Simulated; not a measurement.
## Strain response of AgPt

The calculation used DFT PBE, scalar-relativistic, plane waves, PAW. Settings: 420 eV cutoff, 18×18×10 k-mesh, Gaussian smearing of 0.10 eV, no spin polarisation.

Reference structure (relaxed):

```
CELL_PARAMETERS angstrom
2.80447 0.00000 0.00000
-1.40223 2.42874 0.00000
0.00000 0.00000 4.83748
ATOMIC_POSITIONS crystal
Ag 0.00000 0.00000 0.50000
Pt 0.66667 0.33333 0.00000
```

Deformation: biaxial strain in the a-b plane, with the length and tilt of c and the atoms relaxed, all within the symmetry that the strain leaves. Energies are extrapolated to zero smearing.

Spin–orbit coupling is left out, which can shift energies with elements as heavy as these.

```csv
strain (%),ΔE (meV/atom),a (Å),b (Å),c (Å)
-4.5,85.7,2.678,2.678,5.027
-3.0,35.6,2.720,2.720,4.959
-1.5,8.0,2.762,2.762,4.896
+0.0,0.0,2.804,2.804,4.837
+1.5,6.9,2.847,2.847,4.775
+3.0,25.3,2.889,2.889,4.715
+4.5,53.2,2.931,2.931,4.659
```

Task: What stiffness (1/V) d²E/dε² at zero strain does a cubic fit over all points give?

Result: A cubic fit gives (1/V) d²E/dε² = 668 GPa at zero strain (twice the biaxial modulus).

Task: How does the free axis c answer a small strain?

Result: Between the innermost points its strain is -0.83 times the applied one.

Wall time of the runs with 2 atoms in the input, where recorded: PBE single point, 14 s; PBE cell relaxation (6 runs), 57 to 80 s each. They ran on one thread (processor not recorded). Each time covers all that its run computed. The program was a development build.
